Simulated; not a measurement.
GaAs, 4 atoms in the cell. Symmetry: P6_3mc, No. 186, hexagonal system. The conventional cell has a = 3.994 Å, b = 3.994 Å, c = 6.586 Å, α = 90.00°, β = 90.00°, γ = 120.00°. Around As (site symmetry 3m) lie 4 Ga at 2.45 to 2.46 Å. Around Ga (site symmetry 3m) lie 4 As at 2.45 to 2.46 Å. Measurements of this composition are mostly on another form, of space group No. 216.

```yaml
Program: an electronic-structure code
Task: band structure
Functional: r2SCAN0
Potentials_or_basis: built-in PAW
Cutoff: "500 eV (not typed: the program's choice for these potentials)"
k_mesh: 4 × 4 × 2
Occupations: fermi-dirac, width 0.05 eV
Spin: no spin polarisation
Path: "[[\"G\", \"M\", \"K\", \"G\", \"A\", \"L\", \"H\", \"A\"], [\"L\", \"M\"], [\"K\", \"H\"]]"
Points_for_each_segment_of_the_path: 4
```

Potentials or basis: built-in PAW.

Launch:

```bash
$ dft run input.yaml --threads 2 --pin off --max-ram 5632MiB --backend cpu --events-out ev --progress --plain --runs-dir out
```

Hardware: 2 threads of Intel(R) Xeon(R) Processor @ 2.50GHz (Skylake/Cascade Lake) (shared host).

Q: How long does it take, and how much memory?

A: Run time: 9.9 min on 2 threads of Intel(R) Xeon(R) Processor @ 2.50GHz (Skylake/Cascade Lake), on a shared host, peak memory 1.3 GiB. Counts: scf iterations 16, plane waves 2311, k points 8, bands 38.
